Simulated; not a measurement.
**Ta₅N₆: Quadrupolar parameters**

The cell is a computed structure from the Materials Project (it need not be an observed phase), atoms as given.

Space group P6_3/mcm (No. 193); a = 5.1913, c = 10.4379 Å, γ = 120.00°.

| site | Wyckoff | site symmetry | x | y | z |
| --- | --- | --- | --- | --- | --- |
| Ta1 | 6g | m2m | 0.6762 | 0.0000 | 0.7500 |
| Ta7 | 4d | 3.2 | 0.3333 | 0.6667 | 0.5000 |
| N | 12k | ..m | 0.3413 | 0.3413 | 0.3786 |

One atom of each set is listed.

Computed with an electronic-structure code: DFT, PBE, plane waves and PAW (field gradients read without the response of the frozen cores, which leaves them typically 4 to 6 % off), scalar-relativistic, 420 eV cutoff, Γ-centred 7×7×4 k-points, Fermi–Dirac smearing 0.05 eV.

Conventions: |V_zz| ≥ |V_yy| ≥ |V_xx|, η = (V_xx − V_yy)/V_zz, C_Q = eQV_zz/h.

Ta-181: I = 7/2, Q = 3170 mb; ¹⁴N: I = 1, Q = 20.44 mb. Nuclear quadrupole moments: year-2017 set (Pyykkö).

```
site  atoms          first shell  V_xx, V_yy, V_zz (10²¹ V/m²)     η  C_Q (MHz)
 Ta1      6   6 N at 2.19–2.20 Å             4.80, 5.14, -9.94  0.03       -762
 Ta7      4        6 N at 2.13 Å             0.98, 0.98, -1.97  0.00       -151
   N     12  5 Ta at 2.13–2.20 Å           -0.080, -0.65, 0.73  0.78      0.360
```

An axis of threefold or higher order runs through Ta7, so V_zz lies along it and η is zero.

With no gap above 0.1 eV, as in a metal, the gradients converge slowly in k; expect changes of a tenth or more on a denser mesh. Without spin–orbit coupling the gradients at and beside Ta can be off by some per cent, at some sites by more.

Hardware: 1 thread of AMD EPYC 9R14 (Zen 4) (x86_64; 16 cores open to the job, memory cap 3.0 GiB, no GPU), a shared host with a load of 0.2 a core. Wall time 28 s, CPU time 28 s, peak memory 0.83 GiB.
